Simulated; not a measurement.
**Li2S with potassium replacing Li — gradients around a point defect**

Defect: potassium replacing Li, neutral cell, 24 atoms; a supercell of Li2S (antifluorite type, Fm-3m) built from an entry of the Crystallography Open Database (COD) (the entry's cell lengths or inner coordinates differ somewhat from later room-temperature determinations), with all atoms left at the host's positions.

Space group F-43m (No. 216); a = 11.3780 Å.

| site | Wyckoff | site symmetry | x | y | z |
| --- | --- | --- | --- | --- | --- |
| K | 4a | -43m | 0.5000 | 0.0000 | 0.5000 |
| Li2 | 24g | 2.mm | 0.7500 | 0.0000 | 0.7500 |
| Li8 | 4b | -43m | 0.0000 | 0.5000 | 0.0000 |
| Li9 | 4d | -43m | 0.7500 | 0.7500 | 0.7500 |
| Li10 | 24f | 2.mm | 0.0000 | 0.7500 | 0.0000 |
| Li16 | 4c | -43m | 0.2500 | 0.2500 | 0.2500 |
| S17 | 16e | .3m | 0.3750 | 0.1250 | 0.3750 |
| S20 | 16e | .3m | 0.8750 | 0.8750 | 0.6250 |

One atom of each set is listed; the run and its k-mesh use a cell of 24 atoms with edges of 8.05, 8.05, 8.05 Å.

Method: Kohn–Sham DFT, PBE, plane waves and PAW, scalar-relativistic, 420 eV cutoff, Γ-centred 3×3×3 k-points, Fermi–Dirac smearing 0.01 eV.

C_Q = eQV_zz/h, which is 24.18 MHz for Q = 1 b and V_zz = 10²¹ V/m²; η = (V_xx − V_yy)/V_zz.

Moments used: Q(39K) = 60.30 mb; Q(33S) = -69.40 mb; Q(7Li) = -40.10 mb.

Problem. List the sites by distance from the defect with their parameters.

Solution. The run is not spin-polarised.

```json
{"site": "K", "atoms alike": "1", "distance (Å)": "0.00", "V_zz (10²¹ V/m²)": "0.00", "η": "–", "C_Q (MHz)": "0"}
{"site": "S17", "atoms alike": "4", "distance (Å)": "2.46", "V_zz (10²¹ V/m²)": "-5.26", "η": "0.00", "C_Q (MHz)": "8.82"}
{"site": "Li10", "atoms alike": "6", "distance (Å)": "2.84", "V_zz (10²¹ V/m²)": "0.033", "η": "0.47", "C_Q (MHz)": "-0.032"}
{"site": "Li2", "atoms alike": "6", "distance (Å)": "4.02", "V_zz (10²¹ V/m²)": "-0.015", "η": "0.05", "C_Q (MHz)": "0.015"}
{"site": "S20", "atoms alike": "4", "distance (Å)": "4.72", "V_zz (10²¹ V/m²)": "0.014", "η": "0.00", "C_Q (MHz)": "-0.024"}
{"site": "Li9", "atoms alike": "1", "distance (Å)": "4.93", "V_zz (10²¹ V/m²)": "0.00", "η": "–", "C_Q (MHz)": "0"}
{"site": "Li16", "atoms alike": "1", "distance (Å)": "4.93", "V_zz (10²¹ V/m²)": "0.00", "η": "–", "C_Q (MHz)": "0"}
{"site": "Li8", "atoms alike": "1", "distance (Å)": "5.69", "V_zz (10²¹ V/m²)": "0.00", "η": "–", "C_Q (MHz)": "0"}
```

In the pure host every site is cubic and has no gradient, so all of these come from the defect and its images; values under about 0.05 can also be numerical noise.

The impurity has 4 S at 2.46 Å.

The defect repeats with the cell of 24 atoms, so it feels its images. Li2, S20, Li9, Li16 and Li8 lie about as near to a second image as to the first, so V_zz and η there (zeros too) aren't those beside a lone defect. The cell keeps the host's lattice, and with the defect in it the PBE pressure is 5 GPa. The neighbours have not yet relaxed around the defect (largest force 2.9 eV/Å), and relaxing can change the values around it severalfold.

The run behind this (24 atoms in its input) took 16 s of wall time on one thread of Arm Neoverse V2. Command: `dft run input.yaml --threads 1 --pin off --max-ram 2560MiB --backend cpu --events-out ev --progress --plain --runs-dir out`. The machine was shared, so the time is rough. The program was a development build.
